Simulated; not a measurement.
This input for EuMg₂Bi₂ was spoiled on purpose:

```yaml
crystal:
  lattice:
    - [4.797195061411, 0.0, 0.0]
    - [-2.398597530705, 4.154492790091, 0.0]
    - [0.0, 0.0, 7.8608192161]
  atoms:
    - { symbol: eu, position: [0.0, 0.0, 0.0], spin: 7.0 }
    - { symbol: Mg, position: [0.6666666666667, 0.3333333333333, 0.6275607559] }
    - { symbol: Mg, position: [0.3333333333333, 0.6666666666667, 0.3724392441] }
    - { symbol: Bi, position: [0.6666666666667, 0.3333333333333, 0.2495581283] }
    - { symbol: Bi, position: [0.3333333333333, 0.6666666666667, 0.7504418717] }
basis:
  ecutwfc: 500
  ecutrho_ratio: 4
kpoints:
  mp_grid: { grid: [8, 8, 4] }
hamiltonian:
  xc: r2scan
scf:
  occupations: { method: gaussian, width: 0.05 }
  max_iter: 80
output:
  forces: true
  stress: true
magnetization:
  spin_polarized: true
```

Launched as:
```sh
dft run input.yaml --threads 4 --pin off --max-ram 7168MiB --backend cpu --events-out ev --progress --plain --runs-dir out
```

Question: What is wrong with it?

Answer: An unknown element. Against the sound input: crystal.atoms[0].symbol: "Eu" → "eu" (the cap on iterations is only a precaution).

What the program printed:

```
Error: YAML parse error: error: line 7 column 17: `eu` is not an element symbol (H … Og, case-exact)
```

The input was refused before any iteration. It ran for 0.02 s on 4 threads of Arm Neoverse V2, with other jobs on the host, peak memory 0.02 GiB. The run before the change (r²SCAN, 500 eV, 8×8×4 mesh) gave:

```tsv
run	P (GPa)	gap on the mesh (eV)	cell moment (μB)	largest force component (eV/Å)
sound	0.0	0.16	7.00	0.000
```

The two runs also differ in their start: the sound one had the moments 7.65, 0.00, 0.00, 0.00, 0.00 μB typed, and went on from the state of an earlier run.

The chain of runs began from a measured cell (COD), expanded in volume.

Of that run: Semilocal functionals without a U place occupied f levels too high and empty ones too low, so gaps that touch them come out too small. The run wasn't fully tested for a lower electronic state. Spin–orbit coupling shifts the heavy anion's p levels by more than this gap and may close it. Only parallel moments were tried, so the real magnetic order may be another.
